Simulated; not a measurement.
Crystal: EuFe2As2.

```
CELL_PARAMETERS angstrom
0.00000 2.77730 6.02950
2.74915 0.00000 6.02950
2.74915 2.77730 0.00000
ATOMIC_POSITIONS crystal
Eu 0.00000 0.00000 0.00000
As 0.63680 0.63680 0.36320
As 0.36320 0.36320 0.63680
Fe 0.25000 0.25000 0.25000
Fe 0.75000 0.75000 0.75000
```

- Program: an electronic-structure code
- Task: relaxation of cell and atoms
- Functional: PBEsol
- Dispersion: D3(BJ)-ATM
- Potentials or basis: built-in PAW
- Cutoff: 420 eV (not typed: the program's choice for these potentials)
- k mesh: 7 × 7 × 7
- Occupations: fermi-dirac, width 0.05 eV
- Spin: collinear spin, ferromagnetic start
- Starting moments: [7.0, 0.0, 0.0, 3.0, 3.0] μB

At the start: volume 18.41 Å³/atom.

Task: Where does the relaxation end?

Result: It ends after 8 steps and the volume is 15.44 Å³/atom (-16.1 %); space group I4/mmm (No. 139, to 0.05 Å); moment 6.74 μB per cell.

Step by step:
| step | energy change (eV) | largest force (eV/Å) | volume (Å³) |
| --- | --- | --- | --- |
| 1 | 0.0000 | 1.0344 | 92.07 |
| 2 | -0.5415 | 0.8928 | 81.25 |
| 3 | -0.6591 | 0.1648 | 78.59 |
| 4 | -0.7599 | 0.5669 | 77.28 |
| 5 | -0.7985 | 0.5678 | 76.20 |
| 6 | -0.8240 | 0.1559 | 77.12 |
| 7 | -0.8254 | 0.0002 | 77.22 |
| 8 | -0.8213 | 0.0002 | 77.22 |

Final structure:
```
Eu As Fe
1.0
     0.00000    2.76005    5.06836
     2.76013    0.00000    5.06836
     2.76013    2.76005    0.00000
Eu As Fe
1 2 2
Direct
  0.00000 0.00000 0.00000
  0.63552 0.63552 0.36448
  0.36448 0.36448 0.63552
  0.25000 0.25000 0.25000
  0.75000 0.75000 0.75000
```

Caveat: the volume moved by over 15 %; the plane-wave basis is chosen anew once the cell has moved, so the energies of steps on either side of that aren't comparable; without U or exact exchange the f levels are misplaced, which can shift volumes; only a ferromagnetic start was run, and an antiferromagnetic order may lie lower in energy; pairwise dispersion overbinds metals, which lowers pressure and volume; the PAW data sets come from PBE, with cores solved anew for the run's functional, which leaves a small shift of forces and pressure.

Timing: the run behind this (5 atoms in its input) needed 4.2 min of wall time on 2 threads of Intel Xeon Platinum 8124M (Skylake/Cascade Lake), with a peak memory of 1 GiB. Command: `dft run input.yaml --threads 2 --pin off --max-ram 5632MiB --backend cpu --events-out ev --progress --plain --runs-dir out`. The host was shared, so the time is rough. The program was a development build.
